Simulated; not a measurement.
# Mg₃As₂: computed properties

Computed with DFT r2SCAN, scalar-relativistic, plane waves, PAW.

Plane waves to 500 eV, a k mesh through Γ of 9×9×4 on the computed 5-atom cell and Gaussian smearing (0.02 eV); no spin polarisation.

The structure is relaxed at this level of theory with its symmetry kept. Whether it is the stable form of this composition wasn't checked.

```cif
data_structure
_symmetry_space_group_name_H-M 'P-3m1'
_symmetry_Int_Tables_number 164
_cell_length_a 4.2603
_cell_length_b 4.2603
_cell_length_c 6.7369
_cell_angle_alpha 90.000
_cell_angle_beta 90.000
_cell_angle_gamma 120.000
_cell_volume 105.90
loop_
_atom_site_label
_atom_site_type_symbol
_atom_site_symmetry_multiplicity
_atom_site_Wyckoff_symbol
_atom_site_fract_x
_atom_site_fract_y
_atom_site_fract_z
_atom_site_occupancy
Mg1 Mg 1 a 0.00000 0.00000 0.00000 1
Mg2 Mg 2 d 0.33333 0.66667 0.64200 1
As1 As 2 d 0.33333 0.66667 0.23308 1
```

| Property | Result |
| --- | --- |
| Space group | P-3m1 (No. 164) |
| Volume per atom | 21.18 Å³ |
| Formation energy from the elements' standard states (uncorrected) | -0.762 eV/atom |
| Generalised Kohn–Sham band gap | 1.42 eV, indirect from Γ to K |
| Löwdin character of the top 1 eV of the valence band | As 4p 95 % |
| Electron masses at the edge by Cartesian direction of the standard setting (m_e; degenerate bands sorted by energy; no spin-orbit coupling) | x: 0.38; y: 0.38; z: 0.24 |
| Hole masses at the edge by Cartesian direction of the standard setting (m_e; degenerate bands sorted by energy; no spin-orbit coupling) | x: 1.4; y: 1.4; z: 0.091 |
| Bulk modulus | 58 GPa |
| Its pressure derivative | 4.1 |
| Bader charges (e) | Mg (1 in the cell) 1.65, Mg (2 in the cell) 1.60, As (2 in the cell) -2.43 |

Cost: 8 runs of about 6.6 core-minutes in all, on Intel Xeon Platinum 8488C (Sapphire Rapids) (shared hosts).